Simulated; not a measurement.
## Sensitivity of the gradients in Hf3N4 to the input

Cell: a Materials Project structure (computed, not necessarily an observed phase).

Space group Fd-3m:1 (No. 227); a = 9.0170 Å.

```csv
site,Wyckoff,site symmetry,x,y,z
Hf1,16d,.-3m,0.3750,0.3750,0.6250
Hf3,8a,-43m,0.7500,0.7500,0.2500
N,32e,.3m,0.6328,0.6328,0.8672
```

One atom of each set is listed; the run and its k-mesh use a cell of 14 atoms with edges of 6.38, 6.38, 6.38 Å.

Reference run. Method: Kohn–Sham DFT, PBE, plane waves and PAW (field gradients read without the response of the frozen cores, which leaves them typically 4 to 6 % off), scalar-relativistic, 420 eV cutoff, Γ-centred 6×6×6 k-points, Fermi–Dirac smearing 0.02 eV.

Question: The input is changed as follows: `basis.ecutwfc`: not typed → 700 eV; `hamiltonian.hubbard`: not typed → {sites: [{species: Hf, l: d, u_eff: 3.0}], double_counting: fll}. What happens to V_zz (10²¹ V/m²) and η?

Answer: 

```tsv
site	V_zz reference	η reference	V_zz changed	η changed
Hf1	-7.52	0.00	-7.53	0.00
N	-0.090	0.00	0.12	0.00
```

The largest change of V_zz is on N, from -0.090 to 0.12. V_zz changes sign on N (same axis). Sites without a gradient aren't listed. Its pressure is 10 GPa, against 5 GPa in the reference run. SCF iterations: 9 and 11.

On the reference run: At this cell the PBE pressure is 5 GPa, so with PBE the cell would grow if it were relaxed. The entry's cell may itself be off. Without spin–orbit coupling the gradients at and beside Hf can be off by some per cent, at some sites by more. With a gap of 0.9 eV on this mesh, small gradients can still move by 0.1 × 10²¹ V/m² or more as the k-mesh gets denser.

Cost: of two timed runs behind this (inputs of 14 atoms), the shorter needed 22 s of wall time and the longer 52 s, on one thread of Intel Xeon Platinum 8488C (Sapphire Rapids). Launch command: `dft run input.yaml --threads 1 --pin off --max-ram 3072MiB --backend cpu --events-out ev --progress --plain --runs-dir out`. The hosts were shared, so the times are rough. The program was a development build.
